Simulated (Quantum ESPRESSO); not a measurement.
Runs of Quantum ESPRESSO 7.5 on AlP. The structure is cubic, space group F-43m (No. 216). Conventional cell: a = 5.451 Å, b = 5.451 Å, c = 5.451 Å, α = 90.00°, β = 90.00°, γ = 90.00°. P (site symmetry -43m) has 4 Al at 2.36 Å as nearest neighbours. Al (site symmetry -43m) has 4 P at 2.36 Å as nearest neighbours. 

```tsv
level	ASE optimiser	dispersion computed by	rVV10 parameter b	gap on the mesh (eV)	pressure (GPa)	relaxed volume (Å³/atom)
PBEsol	BFGS	-	-	1.44	0.0	20.59
PBEsol+D4	FIRE	dftd4 4.3.1 through ASE	-	1.40	0.1	-
PBEsol+D3(BJ)	BFGS	-	-	1.40	0.0	(a)
PBEsol+rVV10	BFGS	-	6.3	(b)	0.0	20.37
PBEsol+D3	LBFGS	-	-	1.42	0.0	20.36
```

Alike in all rows: task relaxation of cell and atoms; potentials or basis PseudoDojo 0.4.1 SR PBE standard; no spin polarisation; cell relaxed; k mesh 8 × 8 × 8; cutoff (eV) 599; smearing fermi-dirac 0.05 eV.

Q: Estimate the missing entries.

A: (a) 20.16; (b) 1.31.

Caveats: the potentials were made for another functional, which shifts forces and pressure; the relaxation stopped at its first step, so nothing moved (some runs); rVV10's parameter b was fitted to another functional (some runs).

A k mesh can miss the band edges.

Time and hardware: 5 timed runs behind this (inputs of 2 atoms) needed 10 to 39 s of wall time each (median 30 s), on one thread of Arm Neoverse V1. For example: PBEsol+D4 cell relaxation, 10 s; PBEsol cell relaxation, 28 s; PBEsol+D3 cell relaxation, 30 s; PBEsol+D3(BJ) cell relaxation, 30 s. Each time covers all that its run computed. The hosts were shared, so the times are rough.
